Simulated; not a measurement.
# Ti$_{3}$InC (Pm-3m)

Method: DFT PBE, scalar-relativistic, plane waves, PAW.

Plane waves to 420 eV, a k mesh through Γ of 8×8×8 on the computed 5-atom cell and Gaussian smearing (0.10 eV); no spin polarisation.

The structure is relaxed at this level of theory with its symmetry kept. Whether it is the stable form of this composition wasn't checked.

```
CELL_PARAMETERS angstrom
4.24626 0.00000 0.00000
0.00000 4.24626 0.00000
0.00000 0.00000 4.24626
ATOMIC_POSITIONS crystal
Ti 0.50000 0.50000 0.00000
Ti 0.50000 0.00000 0.50000
Ti 0.00000 0.50000 0.50000
In 0.00000 0.00000 0.00000
C 0.50000 0.50000 0.50000
```

```
Space group                                                       : Pm-3m (No. 221)
Volume per atom                                                   : 15.31 Å³
Formation energy from the elements' standard states (uncorrected) : -0.560 eV/atom
Kohn–Sham band gap                                                : none (metal)
Density of states at the Fermi level                              : 3.56 states/eV per cell
Löwdin character within 0.5 eV of the Fermi level                 : Ti 3d 93 %
Bader charges (e)                                                 : Ti (3 in the cell) 1.19, In (1 in the cell) -1.33, C (1 in the cell) -2.24
```

Time and hardware: 4 timed runs behind this took 2.5 to 69 s of wall time each, on 1 to 4 threads (processor not recorded). Of these: PBE single point, 69 s on one thread. The program was a development build.
